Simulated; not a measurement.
**ZrPbO$_{3}$ (Pm-3m), random displacements**

Level of theory: DFT r2SCAN, scalar-relativistic, plane waves, PAW. Cutoff 500 eV, Γ-centred 6×6×6 k-points, Gaussian smearing of 0.05 eV. Spin–orbit coupling is left out, which matters for the heavy elements here. No spin polarisation. Energies are free energies at this smearing, counted from the undisturbed cell; pressure is positive in compression.

The undisturbed cell (as given, not relaxed at this level, and it needn't be the usual structure):

```
Zr Pb O
1.0
     4.20893    0.00000    0.00000
     0.00000    4.20893    0.00000
     0.00000    0.00000    4.20893
Zr Pb O
1 1 3
Cartesian
  0.0000 0.0000 0.0000
  2.1045 2.1045 2.1045
  2.1045 0.0000 0.0000
  0.0000 0.0000 2.1045
  0.0000 2.1045 0.0000
```

After a displacement of all atoms with no net shift and a strain of the cell, the run gives ΔE = 15.5 meV/atom; stress (xx, yy, zz, yz, xz, xy; compression positive) (-7.56, -7.87, -4.73, 0.05, 0.54, 0.80) GPa; gap on the mesh 2.66 eV.

```csv
atom,Fx (eV/Å),Fy,Fz
Zr1,0.191,-0.053,0.583
Pb2,-0.034,-0.206,-0.183
O3,-0.405,-0.138,0.015
O4,0.097,-0.077,-0.526
O5,0.151,0.474,0.110
```

Problem. Which displacements (Å, in the unstrained cell) and strain were applied?

Solution.
| atom | ux | uy | uz |
| --- | --- | --- | --- |
| Zr1 | -0.02 | -0.01 | -0.05 |
| Pb2 | -0.01 | -0.02 | -0.01 |
| O3 | 0.03 | 0.06 | 0.06 |
| O4 | 0.03 | 0.00 | 0.03 |
| O5 | -0.03 | -0.03 | -0.02 |
Strain (Voigt, engineering shear): (0.0066, 0.0092, -0.0045, -0.0016, -0.0094, -0.0111).

Symmetry holds off the tilts and polar distortions that many cubic perovskites undergo.

Cost: 1 run of about 0.34 core-minutes, on Intel Xeon 6975P-C (Granite Rapids) (shared hosts).